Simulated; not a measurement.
# AlGaP2: a single-point run

The task is a single-point run on AlGaP2. The structure is shown as the input types it.

Computed with an electronic-structure code (density functional or hybrid calculation with the settings of its input, plane waves (as first typed), unless a step's input says otherwise).

## (1) The structure to begin with

It takes space group P-4m2 (No. 115, tetragonal). The conventional cell has a = 3.868 Å, b = 3.868 Å, c = 5.459 Å, α = 90.00°, β = 90.00°, γ = 90.00°. Around Al (site symmetry -4m2) lie 4 P at 2.37 Å. Around Ga (site symmetry -4m2) lie 4 P at 2.37 Å. Around P (site symmetry 2mm) lie 2 Al at 2.37 Å and 2 Ga at 2.37 Å.

Coordinates:

```
Al Ga P
1.0
     3.86789    0.00000    0.00000
     0.00000    3.86789    0.00000
     0.00000    0.00000    5.45871
Al Ga P
1 1 2
Cartesian
  1.9339 1.9339 2.7294
  0.0000 0.0000 0.0000
  0.0000 1.9339 1.3657
  1.9339 0.0000 4.0930
```

## (2) The calculation

input.yaml

```yaml
crystal:
  lattice:
    - [3.8678886773, 0.0, 0.0]
    - [0.0, 3.8678886773, 0.0]
    - [0.0, 0.0, 5.4587084973]
  atoms:
    - { symbol: Al, position: [0.5, 0.5, 0.5] }
    - { symbol: Ga, position: [0.0, 0.0, 0.0] }
    - { symbol: P, position: [0.0, 0.5, 0.2501868853] }
    - { symbol: P, position: [0.5, 0.0, 0.7498131147] }
kpoints:
  mp_grid: { grid: [4, 4, 4] }
hamiltonian:
  xc: pbe
scf:
  occupations: { method: fixed }
  n_extra_bands: 5
  mixing: { beta: 0.005 }
  max_iter: 84
output:
  forces: true
  stress: true
  eigenvalues: true
```

Command:

```sh
> dft run input.yaml --threads 4 --pin off --max-ram 4608MiB --backend cpu --events-out ev --progress --plain --runs-dir out
```

**Question.** How will this run end, and is anything wrong with its input?

This run ends as converged. Convergence says nothing about whether the input makes sense.

In the input, scf.mixing.beta is 0.005. What could go wrong: mixing too weak. Here it converged all the same; such a setting changes the road, not the converged state.

The test: delete scf.mixing.beta (the default then holds).

Of two timed runs behind this (inputs of 4 atoms), the shorter took 1.5 s of wall time and the longer 4.3 s, on 4 threads of Arm Neoverse N1. Of these: PBE single point, 1.5 s. The hosts were shared, so the times are rough. The program was a development build.
